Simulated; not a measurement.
Write the native input for the program that does the following.

* Task: relaxation of cell and atoms
* Functional: PBEsol
* Potentials or basis: built-in PAW
* Cutoff: 420 eV (not typed: the program's choice for these potentials)
* k mesh: 10 × 10 × 6
* Occupations: fermi-dirac, width 0.05 eV
* Spin: no spin polarisation
* Target pressure (GPa): 0

The system is TiAu.

```
CELL_PARAMETERS angstrom
2.98648 0.00000 0.00000
-1.49324 2.58636 0.00000
0.00000 0.00000 4.55402
ATOMIC_POSITIONS crystal
Au 0.33333 0.66667 0.50000
Ti 0.00000 0.00000 0.00000
```

Measurements of this composition are mostly on another form, of space group No. 51.

One way to write it, as run:

input.yaml

```yaml
crystal:
  lattice:
    - [2.9864759274, 0.0, 0.0]
    - [-1.4932379637, 2.5863640209, 0.0]
    - [0.0, 0.0, 4.554018]
  atoms:
    - { symbol: Au, position: [0.3333333333, 0.6666666667, 0.5] }
    - { symbol: Ti, position: [0.0, 0.0, 0.0] }
hamiltonian:
  xc: pbesol
  pseudopotentials: { kind: paw }
kpoints:
  mp_grid: { grid: [10, 10, 6] }
scf:
  occupations: { method: fermi_dirac, width: 0.05 }
output:
  forces: true
  stress: true
  eigenvalues: true
relax:
  f_tol: 0.01
  max_steps: 40
  cell: { stress_tol: 0.05 }
```

Potentials or basis: built-in PAW.

The run is started by

```bash
$ dft run input.yaml --threads 2 --pin off --max-ram 5632MiB --backend cpu --events-out ev --progress --plain --runs-dir out
```

Results of the run:

```yaml
Relaxed_volume: 16.52 Å³/atom
Relaxed_cell: a = 2.889 Å, b = 2.889 Å, c = 4.572 Å, α = 90.00°, β = 90.00°, γ = 120.00°
Space_group_after_relaxing_to_0.05_Å: P-6m2 (No. 187)
Energy_gained_by_relaxing: 25.5 meV/atom
Ionic_steps: 6
Pressure_after_relaxing: 0.0 GPa
Band_gap_on_the_k_mesh: none (metal or under the smearing width)
```

Caveat: the plane-wave basis is chosen anew once the cell has moved, so the energies of steps on either side of that aren't comparable; the PAW data sets come from PBE, with cores solved anew for the run's functional, which leaves a small shift of forces and pressure.

Wall time 18 s on 2 threads of AMD EPYC 7R43 64-Core Processor (Zen 3) (shared host), peak memory 0.42 GiB.
